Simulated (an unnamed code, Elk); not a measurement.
NbN by two all-electron programs

```
Nb N
1.0
     2.94000    0.00000    0.00000
    -1.47000    2.54611    0.00000
     0.00000    0.00000    2.79000
Nb N
1 1
Direct
  0.00000 0.00000 0.50000
  0.66667 0.33333 0.00000
```

Atoms are numbered in the order listed.

The geometry is COD entry 1539262, unchecked; take it as a test cell.

Levels of theory: DFT, PBE, all-electron LAPW, scalar-relativistic (unnamed code); DFT, PBE, all-electron APW+lo, Dirac cores, scalar-relativistic bands (Elk 11.2.3 with local patches).

For LAPW: a Γ-centred 16×16×15 k mesh, Fermi–Dirac smearing of 0.05 eV, basis error target 0.25 meV/atom, no spin polarisation. Elk uses a Γ-centred 11×11×10 k mesh, Fermi–Dirac smearing of 0.0272 eV, R·Kmax = 8 on the mean sphere radius, lmax = 10.

Levels are in eV from the Fermi level of each run, named by the unnamed code's filling and matched by band index.

```csv
quantity,unnamed code,Elk,difference
"third level below zero at K (0.333, 0.333, 0.000)",-5.286,-5.268,+0.018
"highest filled level at K (0.333, 0.333, 0.000)",-0.099,-0.061,+0.038
"lowest empty level at K (0.333, 0.333, 0.000)",0.939,0.969,+0.030
"third level below zero at Γ (0.000, 0.000, 0.000)",-4.681,-4.664,+0.017
"highest filled level at Γ (0.000, 0.000, 0.000)",-2.323,-2.295,+0.028
"lowest empty level at Γ (0.000, 0.000, 0.000)",3.369,3.393,+0.024
"third level below zero at A (0.000, 0.000, 0.500)",-3.896,-3.876,+0.020
"highest filled level at A (0.000, 0.000, 0.500)",-0.325,-0.294,+0.031
"lowest empty level at A (0.000, 0.000, 0.500)",2.680,2.725,+0.045
```

Q: How closely do the listed levels (all under 8 eV) agree, and where least?

A: On average within 28 meV; the largest difference is 45 meV, for the lowest empty level at A (0.000, 0.000, 0.500). Mesh, smearing or basis can differ between the runs, so the differences give a measure of numerical error and don't rank the programs.

Wall times with 2 atoms in the input: unnamed code, 85 s, on one thread (processor not recorded). The unnamed code was a development build.
